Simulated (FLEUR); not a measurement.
# Si under changes of volume

One of the cells (20.165 Å³/atom); the others are scaled copies at fixed shape and fractional positions:

```
CELL_PARAMETERS angstrom
0.00000 2.72185 2.72185
2.72185 0.00000 2.72185
2.72185 2.72185 0.00000
ATOMIC_POSITIONS crystal
Si 0.50000 0.50000 0.50000
Si 0.75000 0.75000 0.75000
```

```yaml
Program: FLEUR MaX-R8.1 (patched build s14)
Functional: PBEsol
Potentials_or_basis: all-electron
Basis: FLAPW
Kmax: 4.15 1/bohr
k_mesh: 8 × 8 × 8
Occupations: fermi-dirac, width 0.05 eV
Spin: no spin polarisation
```

```tsv
volume (Å³/atom)	energy over the lowest point (meV/atom)	gap on the mesh (eV)
18.955	18.88	0.42
19.358	7.09	0.46
20.165	0.00	0.52
20.971	11.37	0.58
21.375	?	?
```

**Question.** What does the run at 21.375 Å³/atom give?

**Answer.** Energy over the lowest point 22.87 meV/atom; gap on the mesh 0.61 eV.

Worked out: A Birch-Murnaghan fit of order 2 (a polynomial in V^(-2/3)) to the other rows has its minimum at 20.05 Å³/atom with B0 = V·E''(V) = 94 GPa. It gives 22.96 meV/atom at 21.375 Å³/atom, against the run's 22.87. A straight line through the other rows of the gap, of slope 1.56 eV per unit of ln V, extrapolates to 0.61 eV, against the run's 0.61.

Energies are extrapolated to zero smearing.

Caveats: the plane-wave cutoff is short for the semicore states, which can make moduli rough.

A mesh can miss the band edges.

Cost: 5 timed runs behind this (PBEsol equation of state; inputs of 2 atoms) took 9 to 10 s of wall time each (median 9.5 s), on one thread of Intel Xeon Platinum 8581C (Emerald Rapids). Launch command: `inpgen -f crystal.txt -profile fastHighL; fleur`. The hosts were shared with other jobs.
